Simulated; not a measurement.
**Sensitivity of the gradients in WO3 to the input**

This input was run with an electronic-structure code:

```yaml
crystal:
  lattice:
    - [7.36612661, 0.0, 0.0]
    - [0.0, 7.7472778, 0.0]
    - [0.0, 0.0, 7.57579512]
  atoms:
    - { symbol: W, position: [0.7519105, 0.77963932, 0.02606359] }
    - { symbol: W, position: [0.7480895, 0.27963932, 0.02606359] }
    - { symbol: W, position: [0.2480895, 0.22036068, 0.97393641] }
    - { symbol: W, position: [0.2480895, 0.77963932, 0.47393641] }
    - { symbol: W, position: [0.7519105, 0.22036068, 0.52606359] }
    - { symbol: W, position: [0.7480895, 0.72036068, 0.52606359] }
    - { symbol: W, position: [0.2519105, 0.72036068, 0.97393641] }
    - { symbol: W, position: [0.2519105, 0.27963932, 0.47393641] }
    - { symbol: O, position: [0.71164023, 0.74258021, 0.75954018] }
    - { symbol: O, position: [0.49954269, 0.71986445, 0.03735763] }
    - { symbol: O, position: [0.28835977, 0.25741979, 0.24045982] }
    - { symbol: O, position: [0.78835977, 0.75741979, 0.25954018] }
    - { symbol: O, position: [0.71764336, 0.00569285, 0.01128822] }
    - { symbol: O, position: [0.99954269, 0.78013555, 0.96264237] }
    - { symbol: O, position: [0.00045731, 0.21986445, 0.03735763] }
    - { symbol: O, position: [0.78835977, 0.24258021, 0.75954018] }
    - { symbol: O, position: [0.00045731, 0.78013555, 0.53735763] }
    - { symbol: O, position: [0.49954269, 0.28013555, 0.53735763] }
    - { symbol: O, position: [0.21764336, 0.49430715, 0.98871178] }
    - { symbol: O, position: [0.99954269, 0.21986445, 0.46264237] }
    - { symbol: O, position: [0.50045731, 0.28013555, 0.96264237] }
    - { symbol: O, position: [0.21764336, 0.50569285, 0.48871178] }
    - { symbol: O, position: [0.71164023, 0.25741979, 0.25954018] }
    - { symbol: O, position: [0.28235664, 0.00569285, 0.48871178] }
    - { symbol: O, position: [0.50045731, 0.71986445, 0.46264237] }
    - { symbol: O, position: [0.71764336, 0.99430715, 0.51128822] }
    - { symbol: O, position: [0.21164023, 0.24258021, 0.74045982] }
    - { symbol: O, position: [0.28235664, 0.99430715, 0.98871178] }
    - { symbol: O, position: [0.78235664, 0.50569285, 0.01128822] }
    - { symbol: O, position: [0.28835977, 0.74258021, 0.74045982] }
    - { symbol: O, position: [0.78235664, 0.49430715, 0.51128822] }
    - { symbol: O, position: [0.21164023, 0.75741979, 0.24045982] }
kpoints:
  mp_grid: { grid: [1, 1, 1] }
scf:
  occupations: { method: fermi_dirac, width: 0.02 }
hamiltonian:
  xc: pbe
  pseudopotentials: { kind: paw }
output:
  forces: true
  stress: true
  populations: true
  efg: { quadrupole_moments_barn: { O: -0.02558 }, contact_densities: true }
```

```sh
dft run input.yaml --threads 1 --pin off --max-ram 2560MiB --backend cpu --events-out ev --progress --plain --runs-dir out
```

It converged. Of its output the block on the nuclei alone is shown, without the SCF iterations, energies, forces and stress (one atom of each set):

```
--- PAW observables at the nuclei: V_zz in 10²¹ V/m², potentials from the cell's mean, atoms counted from 1 ---
  atom   1  W  V_zz =   +13.714494   η = 0.7008   by run symmetry: allowed
            electrostatic potential = -14799.889534 V   contact ρ = 8822107.478839 e/Å³
  atom   9  O  V_zz =    -2.435634   η = 0.5278   by run symmetry: allowed   C_q = +1.5065 MHz
            electrostatic potential = -623.606622 V   contact ρ = 2156.622135 e/Å³
  atom  10  O  V_zz =    +4.256051   η = 0.5572   by run symmetry: allowed   C_q = -2.6325 MHz
            electrostatic potential = -623.863374 V   contact ρ = 2155.648880 e/Å³
  atom  13  O  V_zz =    -1.710021   η = 0.8571   by run symmetry: allowed   C_q = +1.0577 MHz
            electrostatic potential = -623.435949 V   contact ρ = 2157.453660 e/Å³
```

Task: Can these gradients be trusted, and how do they compare with a run on standard settings?

Result: Not as converged values. Against the standard input the change is `kpoints.mp_grid.grid`: [3, 3, 3] → [1, 1, 1]. A site carries the number of its first atom; V_zz in 10²¹ V/m².

| site | atom | V_zz standard | η standard | V_zz here | η here |
| --- | --- | --- | --- | --- | --- |
| W | 1 | 12.51 | 0.73 | 13.71 | 0.70 |
| O9 | 9 | 3.43 | 0.49 | -2.44 | 0.53 |
| O10 | 10 | 5.20 | 0.12 | 4.26 | 0.56 |
| O13 | 13 | 2.52 | 0.26 | -1.71 | 0.86 |

The largest change of V_zz along a kept axis is on W, from 12.51 to 13.71. The whole tensor moves most on O9, by 2.84 along its most changed direction. In per cent, |V_zz| changes by +10 on W, -18 on O (all sites that start above 0.5, bar those whose gradient vanishes or changes sign or whose main axis turns by over 40°). Where |V_zz| stays above 0.1 and the axes keep their order, η moves most on O10, from 0.12 to 0.56. On O9, O13 the largest principal value lies along another axis in the second run, so the two V_zz can't be compared directly. At these positions the changed run has forces up to 2.7 eV/Å, so its atoms aren't at their own equilibrium. SCF iterations: 9 and 9. In the changed run the k-mesh is coarser than the standard one, so its values aren't converged ones.

On the reference run: Without spin–orbit coupling the gradients at and beside W can be off by some per cent, at some sites by more.

Of two timed runs behind this (inputs of 32 atoms), the shorter needed 11 s of wall time and the longer 83 s, on one thread of Arm Neoverse V1. The hosts were shared with other jobs. The program was a development build.
